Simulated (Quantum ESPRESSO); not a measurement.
A calculation with Quantum ESPRESSO 7.5 of HfB (ASE script, structure typed inline):

The input run.py:

```python
import numpy as np
from ase.calculators.espresso import Espresso, EspressoProfile
from ase import Atoms

atoms = Atoms(['Hf', 'Hf', 'B', 'B'],
              cell=[[0.0, -2.31, -2.31], [-2.31, 0.0, -2.31], [2.31, 2.31, -4.62]],
              scaled_positions=[[0.85380934, 0.66326499, 0.68695914], [0.14619066, 0.33673501, 0.31304086], [0.38147571, 0.53935077, 0.4673445], [0.11852429, 0.96064923, 0.0326555]],
              pbc=True)

input_data = {
    'control': {'calculation': 'scf', 'prefix': 'pwscf', 'outdir': './tmp', 'tprnfor': True, 'tstress': True, 'disk_io': 'nowf'},
    'system': {'ecutwfc': 60.0, 'ecutrho': 440.0, 'nbnd': 22, 'occupations': 'smearing', 'smearing': 'fd', 'degauss': 0.00367493},
    'electrons': {'conv_thr': 8e-10, 'electron_maxstep': 120, 'mixing_beta': 0.5},
}
pseudopotentials = {'Hf': 'Hf-sp.oncvpsp.upf', 'B': 'b_pbe_v1.4.uspp.F.UPF'}
profile = EspressoProfile(command='pw.x', pseudo_dir='pseudo')
dft = Espresso(profile=profile, input_data=input_data, pseudopotentials=pseudopotentials, kpts=(10, 10, 5), koffset=(0, 0, 0))
atoms.calc = dft

print(f'energy {atoms.get_potential_energy():.8f} eV')
print('forces (eV/A)')
print(np.round(atoms.get_forces(), 6))
print('stress (eV/A^3, Voigt)')
print(np.round(atoms.get_stress(), 8))
print(f'Fermi level {dft.get_fermi_level():.4f} eV')
```

Potentials or basis: SSSP 1.3 efficiency PBE.

Launch:

```sh
$ OMP_NUM_THREADS=1 python run.py
```

Question: Write the same calculation in another form: native input, structure typed inline.

Answer: As run:

The input pw.in:

```
&CONTROL
  calculation = 'scf'
  prefix = 'pwscf'
  outdir = './tmp'
  pseudo_dir = './pseudo'
  tprnfor = .true.
  tstress = .true.
  disk_io = 'nowf'
/
&SYSTEM
  ibrav = 0
  nat = 4
  ntyp = 2
  ecutwfc = 60
  ecutrho = 440
  nbnd = 22
  occupations = 'smearing'
  smearing = 'fd'
  degauss = 0.00367493
/
&ELECTRONS
  conv_thr = 8d-10
  electron_maxstep = 120
  mixing_beta = 0.5
/
ATOMIC_SPECIES
Hf   178.4900 Hf-sp.oncvpsp.upf
B     10.8100 b_pbe_v1.4.uspp.F.UPF
CELL_PARAMETERS angstrom
   0.0000000000   -2.3100000000   -2.3100000000
  -2.3100000000    0.0000000000   -2.3100000000
   2.3100000000    2.3100000000   -4.6200000000
ATOMIC_POSITIONS crystal
Hf     0.8538093400    0.6632649900    0.6869591400
Hf     0.1461906600    0.3367350100    0.3130408600
B      0.3814757100    0.5393507700    0.4673445000
B      0.1185242900    0.9606492300    0.0326555000
K_POINTS automatic
10 10 5 0 0 0
```

Potentials or basis: SSSP 1.3 efficiency PBE.

The run is started by

```console
$ OMP_NUM_THREADS=1 pw.x -in pw.in > pw.out
```

Both were run:

|  | ASE script, structure typed inline | native input, structure typed inline |
| --- | --- | --- |
| Pressure | 77.7 GPa | 77.7 GPa |
| Largest force | 19.215 eV/Å | 19.215 eV/Å |
| Band gap on the k mesh | none (metal or under the smearing width) | none (metal or under the smearing width) |

Keys that steer only the numerical path or the files written may differ.

Caveat: the pressure on the cell as given is tens of GPa; forces of over 1 eV/Å show positions far from the minimum, so gaps and moduli don't describe the material at rest.

Of two timed runs behind this (PBE single point; inputs of 4 atoms), the shorter took 5.6 min of wall time and the longer 5.8 min, on one thread of Intel Xeon Platinum 8488C (Sapphire Rapids). The hosts were shared, so the times are rough.
